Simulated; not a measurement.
**Relativity in YRh**

```
Y Rh
1.0
     3.40700    0.00000    0.00000
     0.00000    3.40700    0.00000
     0.00000    0.00000    3.40700
Y Rh
1 1
Direct
  0.50000 0.50000 0.50000
  0.00000 0.00000 0.00000
```

Atoms are numbered in the order listed.

Conventional cell: a = 3.407 Å, b = 3.407 Å, c = 3.407 Å, α = 90.00°, β = 90.00°, γ = 90.00°. Y (atom 1) has 8 Rh at 2.95 Å as nearest neighbours. Rh (atom 2) has 8 Y at 2.95 Å as nearest neighbours.

The cell is COD entry 2310893, as deposited and not checked against the literature; nothing was relaxed.

One fixed cell is solved with PBE by LAPW (all electrons) under different relativistic treatments. Pressure is positive in compression.

Settings: a Γ-centred 11×11×11 k mesh, Fermi–Dirac smearing of 0.08 eV, basis error target 0.25 meV/atom, no spin polarisation.

| setting | P (GPa) | lowest level at Γ above −25 eV, from the valence-band top or, without a gap, the Fermi level (eV) |
| --- | --- | --- |
| scalar-relativistic | 2.67 | -21.97 |
| non-relativistic | ? | ? |
| with spin–orbit coupling | 2.70 | -22.96 |

Task: Fill in "P (GPa)" for the row "non-relativistic".

Result: 5.20.

Task: Give the missing entry: row "non-relativistic", column "lowest level at Γ above −25 eV, from the valence-band top or, without a gap, the Fermi level (eV)".

Result: -21.83.

Cost: 3 timed runs behind this (inputs of 2 atoms) needed 22 s to 2.9 min of wall time each, on one thread (processor not recorded). The program was a development build.
